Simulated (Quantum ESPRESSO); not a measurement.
Input of a Quantum ESPRESSO 7.5 run:

Contents of pw.in:

```
&CONTROL
  calculation = 'scf'
  prefix = 'pwscf'
  outdir = './tmp'
  pseudo_dir = './pseudo'
  tprnfor = .true.
  tstress = .true.
  disk_io = 'nowf'
/
&SYSTEM
  ibrav = 0
  nat = 2
  ntyp = 2
  ecutwfc = 55
  ecutrho = 440
  nbnd = 21
  occupations = 'smearing'
  smearing = 'fd'
  degauss = 0.00367493
/
&ELECTRONS
  conv_thr = 4d-10
  electron_maxstep = 120
  mixing_beta = 0.5
/
ATOMIC_SPECIES
Ta   180.9479 Ta_pbe_v1.uspp.F.UPF
W    183.8400 W_pbe_v1.2.uspp.F.UPF
CELL_PARAMETERS angstrom
   1.6141287900   -2.3070255000    0.0000000000
   1.6141287900    2.3070255000    0.0000000000
   0.0000000000    0.0000000000    4.5213984100
ATOMIC_POSITIONS crystal
Ta     0.0849310900    0.9834073800    0.9925515100
W      0.4150689100    0.5165926200    0.5074484900
K_POINTS automatic
10 10 6 0 0 0
```

Potentials or basis: SSSP 1.3 efficiency PBE.

Command:

```sh
$ OMP_NUM_THREADS=1 pw.x -in pw.in > pw.out
```

Problem. What does it give for the largest force?

Solution. 2.175 eV/Å.

Problem. Estimate the band gap on the k mesh.

Solution. None (metal or under the smearing width).

Problem. What does it give for the pressure?

Solution. 8.9 GPa.

Stress tensor (GPa, compression positive):
```
 7.52  4.41 -0.31
 4.41 -1.22  1.80
-0.31  1.80 20.46
```

Caveat: forces of over 1 eV/Å show positions far from the minimum, so gaps and moduli don't describe the material at rest. The run has no spin-orbit coupling, so splittings on Ta, W are missing.

Timing: the PBE single point behind this (2 atoms in its input) took 2.2 min of wall time on one thread of AMD EPYC 7R43 (Zen 3). The host was shared with other jobs, which can slow a run.
